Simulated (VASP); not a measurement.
# Si7Ge (P-43m) in VASP: single point with PBE

Aim: the single point of Si7Ge with PBE.

All numbers are computed with VASP 6.6.1; they aren't measurements. Logs are shortened: lines on timing, memory, paths and dates and some standing lists are left out, and cuts for length are marked.

## Step 1: The crystal as given

Symmetry: P-43m, No. 215, cubic system. Conventional cell: a = 5.465 Å, b = 5.465 Å, c = 5.465 Å, α = 90.00°, β = 90.00°, γ = 90.00°. Si (site symmetry 3m) has 3 Si at 2.36 Å and 1 Ge at 2.39 Å as nearest neighbours. Si (site symmetry -42m) has 4 Si at 2.36 Å as nearest neighbours. Ge (site symmetry -43m) has 4 Si at 2.39 Å as nearest neighbours.

The cell comes from a database or a generator and needn't be the stable form of this composition.

## Step 2: Single point, PBE

File INCAR:

```
SYSTEM = Si7Ge
ALGO = Normal
EDIFF = 1E-7
ENCUT = 520
GGA = PE
ISIF = 2
ISMEAR = 0
LASPH = .TRUE.
LCHARG = .FALSE.
LREAL = .FALSE.
LWAVE = .FALSE.
NBANDS = 31
NELM = 100
PREC = Accurate
SIGMA = 0.1
```

File KPOINTS:

```
k-points
0
G
  4 4 4
  0 0 0
```

File POSCAR:

```
Si7Ge
1.0
    5.4653950700      0.0000000000      0.0000000000
    0.0000000000      5.4653950700      0.0000000000
    0.0000000000      0.0000000000      5.4653950700
Si Ge
7 1
Direct
    0.2526152100      0.2526152100      0.2526152100
    0.0000000000      0.5000000000      0.5000000000
    0.5000000000      0.5000000000      0.0000000000
    0.5000000000      0.0000000000      0.5000000000
    0.7473847900      0.2526152100      0.7473847900
    0.7473847900      0.7473847900      0.2526152100
    0.2526152100      0.7473847900      0.7473847900
    0.0000000000      0.0000000000      0.0000000000
```

Potentials or basis: VASP PAW PBE potentials, release 64 (Si, Ge_d).

The run is started by

```bash
cat potpaw_PBE.64/Si/POTCAR potpaw_PBE.64/Ge_d/POTCAR > POTCAR
mpirun -np 1 vasp_std > vasp.out
```

OUTCAR:

```text
SYSTEM = Si7Ge
   EDIFF = 1E-7
   ENCUT = 520
   GGA = PE
   ISIF = 2
   ISMEAR = 0
   LASPH = .TRUE.
   LREAL = .FALSE.
   NELM = 100
   PREC = Accurate

 ion  position               nearest neighbor table
   1  0.253  0.253  0.253-   2 2.36   3 2.36   4 2.36   8 2.39
   2  0.000  0.500  0.500-   1 2.36   5 2.36   6 2.36   7 2.36
   3  0.500  0.500  0.000-   1 2.36   5 2.36   6 2.36   7 2.36
   4  0.500  0.000  0.500-   1 2.36   5 2.36   6 2.36   7 2.36
   5  0.747  0.253  0.747-   2 2.36   3 2.36   4 2.36   8 2.39
   6  0.747  0.747  0.253-   2 2.36   3 2.36   4 2.36   8 2.39
   7  0.253  0.747  0.747-   2 2.36   3 2.36   4 2.36   8 2.39
   8  0.000  0.000  0.000-   1 2.39   5 2.39   6 2.39   7 2.39

  LATTYP: Found a simple cubic cell.
 ALAT       =     5.4653950700

  Lattice vectors:

 A1 = (   5.4653950700,   0.0000000000,   0.0000000000)
 A2 = (   0.0000000000,   5.4653950700,   0.0000000000)
 A3 = (   0.0000000000,   0.0000000000,   5.4653950700)

Analysis of symmetry for initial positions (statically):
=====================================================================
 Subroutine PRICEL returns:
 Original cell was already a primitive cell.

 Routine SETGRP: Setting up the symmetry group for a
 simple cubic supercell.

 Subroutine GETGRP returns: Found 24 space group operations
 (whereof 24 operations were pure point group operations)
 out of a pool of 48 trial point group operations.

The static configuration has the point symmetry T_d .

Analysis of symmetry for dynamics (positions and initial velocities):
=====================================================================
 Subroutine PRICEL returns:
 Original cell was already a primitive cell.

 Routine SETGRP: Setting up the symmetry group for a
 simple cubic supercell.

 Subroutine GETGRP returns: Found 24 space group operations
 (whereof 24 operations were pure point group operations)
 out of a pool of 48 trial point group operations.

The dynamic configuration has the point symmetry T_d .

 Subroutine INISYM returns: Found 24 space group operations
 (whereof 24 operations are pure point group operations),
 and found     1 'primitive' translations

----------------------------------------------------------------------------------------

                                     Primitive cell

  volume of cell :     163.2543

  direct lattice vectors                    reciprocal lattice vectors
     5.465395070  0.000000000  0.000000000     0.182969390  0.000000000  0.000000000
     0.000000000  5.465395070  0.000000000     0.000000000  0.182969390  0.000000000
     0.000000000  0.000000000  5.465395070     0.000000000  0.000000000  0.182969390

  length of vectors
     5.465395070  5.465395070  5.465395070     0.182969390  0.182969390  0.182969390

  position of ions in fractional coordinates (direct lattice)
     0.252615210  0.252615210  0.252615210
     0.000000000  0.500000000  0.500000000
     0.500000000  0.500000000  0.000000000
     0.500000000  0.000000000  0.500000000
     0.747384790  0.252615210  0.747384790
     0.747384790  0.747384790  0.252615210
     0.252615210  0.747384790  0.747384790
     0.000000000  0.000000000  0.000000000

  ion indices of the primitive-cell ions
   primitive index   ion index
                 1           1
                 2           2
                 3           3
                 4           4
                 5           5
                 6           6
                 7           7
                 8           8

----------------------------------------------------------------------------------------

 KPOINTS: k-points

Automatic generation of k-mesh.
 Grid dimensions read from file:
 generate k-points for:    4    4    4

 Generating k-lattice:

  Cartesian coordinates                     Fractional coordinates (reciprocal lattice)
     0.045742347  0.000000000  0.000000000     0.250000000  0.000000000  0.000000000
     0.000000000  0.045742347  0.000000000     0.000000000  0.250000000  0.000000000
     0.000000000  0.000000000  0.045742347     0.000000000  0.000000000  0.250000000

  Length of vectors
     0.045742347  0.045742347  0.045742347

  Shift w.r.t. Gamma in fractional coordinates (k-lattice)
     0.000000000  0.000000000  0.000000000

 Subroutine IBZKPT returns following result:
 ===========================================

 Found     10 irreducible k-points:

 Following reciprocal coordinates:
            Coordinates               Weight
  0.000000  0.000000  0.000000      1.000000
  0.250000  0.000000  0.000000      6.000000
  0.500000  0.000000  0.000000      3.000000
  0.250000  0.250000  0.000000     12.000000
  0.500000  0.250000  0.000000     12.000000
  0.500000  0.500000  0.000000      3.000000
  0.250000  0.250000  0.250000      8.000000
  0.500000  0.250000  0.250000     12.000000
  0.500000  0.500000  0.250000      6.000000
  0.500000  0.500000  0.500000      1.000000
   k-points           NKPTS =     10   k-points in BZ     NKDIM =     10   number of bands    NBANDS=     31
   number of dos      NEDOS =    301   number of ions     NIONS =      8
   total plane-waves  NPLWV =  74088
   dimension x,y,z NGX =    42 NGY =   42 NGZ =   42
   dimension x,y,z NGXF=    84 NGYF=   84 NGZF=   84
   ions per type =               7   1
   NGX,Y,Z   is equivalent  to a cutoff of  12.78, 12.78, 12.78 a.u.
   NGXF,Y,Z  is equivalent  to a cutoff of  25.55, 25.55, 25.55 a.u.
 SYSTEM =  Si7Ge
   PREC   = accura    normal or accurate (medium, high low for compatibility)
   ISTART =      0    job   : 0-new  1-cont  2-samecut
   ICHARG =      2    charge: 1-file 2-atom 10-const
   ISPIN  =      1    spin polarized calculation?
   LNONCOLLINEAR =      F non collinear calculations
   LSORBIT =      F    spin-orbit coupling
   LASPH  =      T    aspherical Exc in radial PAW
   ENCUT  =  520.0 eV  38.22 Ry    6.18 a.u.  10.16 10.16 10.16*2*pi/ulx,y,z
   NELM   =    100;   NELMIN=  2; NELMDL= -5     # of ELM steps
   EDIFF  = 0.1E-06   stopping-criterion for ELM
   LREAL  =      F    real-space projection
   EDIFFG = 0.1E-05   stopping-criterion for IOM
   NSW    =      0    number of steps for IOM
   IBRION =     -1    ionic relax: 0-MD 1-quasi-New 2-CG
   NFREE  =      0    steps in history (QN), initial steepest desc. (CG)
   ISIF   =      2    stress and relaxation
   ISYM   =      2    0-nonsym 1-usesym 2-fastsym
   POTIM  = 0.5000    time-step for ionic-motion
   TEBEG  =    0.0;   TEEND  =   0.0 temperature during run
   PSTRESS=    0.0 pullay stress
   NELECT =      42.0000    total number of electrons
   NUPDOWN=      -1.0000    fix difference up-down
   EMIN   =  10.00;   EMAX   =-10.00  energy-range for DOS
   EFERMI =   0.00;   METHOD = LEGACY
   ISMEAR =     0;   SIGMA  =   0.10  broadening in eV -4-tet -1-fermi 0-gaus
   EFERMI_NEDOS =   21; number of points for ismear=-14 and -15
   IALGO  =     38    algorithm
   IMIX   =      4    mixing-type and parameters
     AMIX     =   0.40;   BMIX     =  1.00
     AMIX_MAG =   1.60;   BMIX_MAG =  1.00
  volume/ion in A,a.u.               =      20.41       137.71
  Fermi-wavevector in a.u.,A,eV,Ry     =   1.041205  1.967593 14.750191  1.084108
  Thomas-Fermi vector in A             =   2.175816
   LORBIT       =      0    0 simple, 1 ext, 2 COOP (PROOUT), +10 PAW based schemes
   GGA     = PE    functional components
   LHFCALC =     F    Hartree Fock is set to
   AEXX    =    0.0000 exact exchange contribution
   IVDW    =     0    specifies the selected vdW correction
   LEPSILON=     F    determine dielectric tensor
   LRPA    =     F    only Hartree local field effects (RPA)
 non-spin polarized calculation
 Gauss-broadening in eV      SIGMA  =   0.10
  energy-cutoff  :      520.00
  volume of cell :      163.25
 maximum number of plane-waves:      4436
 NGX is ok and might be reduce to    42
   NGX = 21   NGY = 21   NGZ = 21

 number of electron      42.0000023 magnetization

 Free energy of the ion-electron system (eV)
  ---------------------------------------------------
  ext. energy  EPLUGINS =         0.00000000
  ---------------------------------------------------
  free energy    TOTEN  =       -42.39518877 eV

  energy without entropy =      -42.39513009  energy(sigma->0) =      -42.39515943

 E-fermi :   5.8855     XC(G=0):  -9.4704

 val. band max:        5.6745389431   @ k =   0.0000   0.0000   0.0000
 cond. band min:       6.0714151174   @ k =   0.0000   0.0000   0.0000
 fundamental gap:      0.3968761743
 Fermi energy:         5.8854906956

 k-point     1 :       0.0000    0.0000    0.0000
  band No.  band energies     occupation
      1     -18.4623      2.00000
      2     -18.4623      2.00000
      3     -18.4623      2.00000
      4     -18.4367      2.00000
      5     -18.4367      2.00000
      6      -6.3743      2.00000
[... 23 lines left out ...]
     30       8.2482      0.00000
     31       8.5831      0.00000

 k-point     2 :       0.2500    0.0000    0.0000
  band No.  band energies     occupation
      1     -18.4624      2.00000
      2     -18.4624      2.00000
      3     -18.4623      2.00000
      4     -18.4367      2.00000
      5     -18.4367      2.00000
      6      -6.1065      2.00000
[... 23 lines left out ...]
     30       9.3957      0.00000
     31       9.7491      0.00000

 k-point     3 :       0.5000    0.0000    0.0000
  band No.  band energies     occupation
      1     -18.4624      2.00000
      2     -18.4624      2.00000
      3     -18.4623      2.00000
      4     -18.4367      2.00000
      5     -18.4366      2.00000
      6      -5.3995      2.00000
[... 23 lines left out ...]
     30      10.5529      0.00000
     31      10.6105      0.00000

 k-point     4 :       0.2500    0.2500    0.0000
  band No.  band energies     occupation
      1     -18.4624      2.00000
      2     -18.4624      2.00000
      3     -18.4624      2.00000
      4     -18.4367      2.00000
      5     -18.4366      2.00000
      6      -5.8448      2.00000
[... 23 lines left out ...]
     30       9.8250      0.00000
     31      11.0360      0.00000

 k-point     5 :       0.5000    0.2500    0.0000
  band No.  band energies     occupation
      1     -18.4624      2.00000
      2     -18.4624      2.00000
      3     -18.4624      2.00000
      4     -18.4367      2.00000
      5     -18.4366      2.00000
      6      -5.1640      2.00000
[... 23 lines left out ...]
     30      10.1680      0.00000
     31      10.3025      0.00000

 k-point     6 :       0.5000    0.5000    0.0000
  band No.  band energies     occupation
      1     -18.4625      2.00000
      2     -18.4624      2.00000
      3     -18.4624      2.00000
      4     -18.4367      2.00000
      5     -18.4365      2.00000
      6      -4.6383      2.00000
[... 23 lines left out ...]
     30      10.5990      0.00000
     31      10.8687      0.00000

 k-point     7 :       0.2500    0.2500    0.2500
  band No.  band energies     occupation
      1     -18.4624      2.00000
      2     -18.4624      2.00000
      3     -18.4624      2.00000
      4     -18.4366      2.00000
      5     -18.4366      2.00000
      6      -5.5920      2.00000
[... 23 lines left out ...]
     30      10.1568      0.00000
     31      11.2453      0.00000

 k-point     8 :       0.5000    0.2500    0.2500
  band No.  band energies     occupation
      1     -18.4624      2.00000
      2     -18.4624      2.00000
      3     -18.4624      2.00000
      4     -18.4366      2.00000
      5     -18.4366      2.00000
      6      -4.9526      2.00000
[... 23 lines left out ...]
     30      10.1423      0.00000
     31      10.2371      0.00000

 k-point     9 :       0.5000    0.5000    0.2500
  band No.  band energies     occupation
      1     -18.4625      2.00000
      2     -18.4624      2.00000
      3     -18.4624      2.00000
      4     -18.4366      2.00000
      5     -18.4365      2.00000
      6      -4.5295      2.00000
[... 23 lines left out ...]
     30       9.5054      0.00000
     31       9.6303      0.00000

 k-point    10 :       0.5000    0.5000    0.5000
  band No.  band energies     occupation
      1     -18.4625      2.00000
      2     -18.4625      2.00000
      3     -18.4625      2.00000
      4     -18.4365      2.00000
      5     -18.4365      2.00000
      6      -4.4028      2.00000
[... 23 lines left out ...]
     30       9.0846      0.00000
     31       9.0846      0.00000

------------------------ aborting loop because EDIFF is reached ----------------------------------------

  FORCE on cell =-STRESS in cart. coord.  units (eV):
  Direction    XX          YY          ZZ          XY          YZ          ZX
  --------------------------------------------------------------------------------------
  -------------------------------------------------------------------------------------
  Total        1.6798899      1.6798899      1.6798899      0.0000000      0.0000000      0.0000000
  in kB       16.4864334     16.4864334     16.4864334      0.0000000      0.0000000      0.0000000
  external PRESSURE =      16.4864334 kB  Pullay stress =       0.0000000 kB

 VOLUME and BASIS-vectors are now :
 -----------------------------------------------------------------------------
  energy-cutoff  :      520.00
  volume of cell :      163.25
      direct lattice vectors                 reciprocal lattice vectors
     5.465395070  0.000000000  0.000000000     0.182969390  0.000000000  0.000000000
     0.000000000  5.465395070  0.000000000     0.000000000  0.182969390  0.000000000
     0.000000000  0.000000000  5.465395070     0.000000000  0.000000000  0.182969390

 POSITION                                       TOTAL-FORCE (eV/Angst)
 -----------------------------------------------------------------------------------
      1.38064      1.38064      1.38064         0.026878      0.026878      0.026878
      0.00000      2.73270      2.73270         0.000000      0.000000      0.000000
      2.73270      2.73270      0.00000        -0.000000      0.000000      0.000000
      2.73270      0.00000      2.73270         0.000000      0.000000      0.000000
      4.08475      1.38064      4.08475        -0.026878      0.026878     -0.026878
      4.08475      4.08475      1.38064        -0.026878     -0.026878      0.026878
      1.38064      4.08475      4.08475         0.026878     -0.026878     -0.026878
      0.00000      0.00000      0.00000         0.000000      0.000000      0.000000
 -----------------------------------------------------------------------------------
    total drift:                               -0.000000     -0.000000      0.000000

  FREE ENERGIE OF THE ION-ELECTRON SYSTEM (eV)
  ---------------------------------------------------
  free  energy   TOTEN  =       -42.3951887665 eV

  energy  without entropy=      -42.3951300861  energy(sigma->0) =      -42.39515943
```

It took 87 s on 1 thread of Intel Xeon Platinum 8259CL at 2.50GHz (Skylake/Cascade Lake), shared host; peak memory 0.26 GiB.

Results:

- Free energy: -42.3952 eV
- Pressure: 1.6 GPa
- Largest force: 0.047 eV/Å
- Band gap on the k mesh: 0.40 eV, direct

Forces in eV/Å, atoms in the order of the input:
```
Si   0.027  0.027  0.027
Si   0.000  0.000  0.000
Si   0.000  0.000  0.000
Si   0.000  0.000  0.000
Si  -0.027  0.027 -0.027
Si  -0.027 -0.027  0.027
Si   0.027 -0.027 -0.027
Ge   0.000  0.000  0.000
```

A k mesh can miss the band edges.
